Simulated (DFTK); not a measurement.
A run of DFTK 0.8.2:

The input run.jl:

```julia
using DFTK
using PseudoPotentialData
using Unitful, UnitfulAtomic
using LinearAlgebra, Printf
include("save.jl")
disable_threading()

# lattice vectors are the columns
lattice = austrip(1u"Å") * [         3.239            0.0            0.0;
                      0.0          3.239            0.0;
                      0.0            0.0          3.239]
symbols   = [:Os, :Hf]
positions = [[0.5, 0.5, 0.5],
             [0.0, 0.0, 0.0]]
pseudopotentials = PseudoFamily("dojo.nc.sr.pbe.v0_4_1.standard.upf")
elements = Dict(s => ElementPsp(s, pseudopotentials) for s in unique(symbols))
atoms    = [elements[s] for s in symbols]

build_model(lattice, positions; symmetries=true) =
    model_DFT(lattice, atoms, positions;
              functionals=PBE(),
              temperature=austrip(0.05u"eV"),
              smearing=Smearing.FermiDirac(),
              symmetries)
Ecut  = 37.0  # hartree
kgrid = [8, 8, 8]
tol   = 1e-6
to_GPa = ustrip(uconvert(u"GPa", 1u"hartree/bohr^3"))

model = build_model(lattice, positions)
basis = PlaneWaveBasis(model; Ecut, kgrid)
display(basis)
scfres = self_consistent_field(basis;
                               tol,
                               nbandsalg=AdaptiveBands(model; n_bands_converge=19))
display(scfres.energies)
@printf "Fermi level: %.6f eV\n" ustrip(auconvert(u"eV", something(scfres.εF, NaN)))
forces = compute_forces_cart(scfres)
println("Forces (eV/Å)")
for (s, f) in zip(symbols, forces)
    @printf "%-3s %12.6f %12.6f %12.6f\n" s ustrip.(auconvert.(u"eV/Å", f))...
end
stress = compute_stresses_cart(scfres)
println("Stress (GPa)")
display(round.(stress * to_GPa; digits=4))
println("Levels at the first k-point (eV): ", round.(ustrip.(auconvert.(u"eV", scfres.eigenvalues[1][1:scfres.n_bands_converge])); digits=4))
save_scf!(scfres; forces, stress)
```

Potentials or basis: dojo.nc.sr.pbe.v0_4_1.standard.upf (PBE).

Run with:

```bash
$ julia --threads=1 run.jl  # save.jl only writes the numbers to a file and isn't shown; printed stress counts tension as positive; times include loading and compiling
```

Hardware: 1 thread of Intel(R) Xeon(R) Platinum 8488C (Sapphire Rapids), on a shared host.

Problem. How long does it take, and how much memory?

Solution. Wall time 120 s on 1 thread of Intel(R) Xeon(R) Platinum 8488C (Sapphire Rapids), with other jobs on the host, peak memory 1.8 GiB. Counts: scf iterations 10, k points 35, plane waves 2517, bands 19.
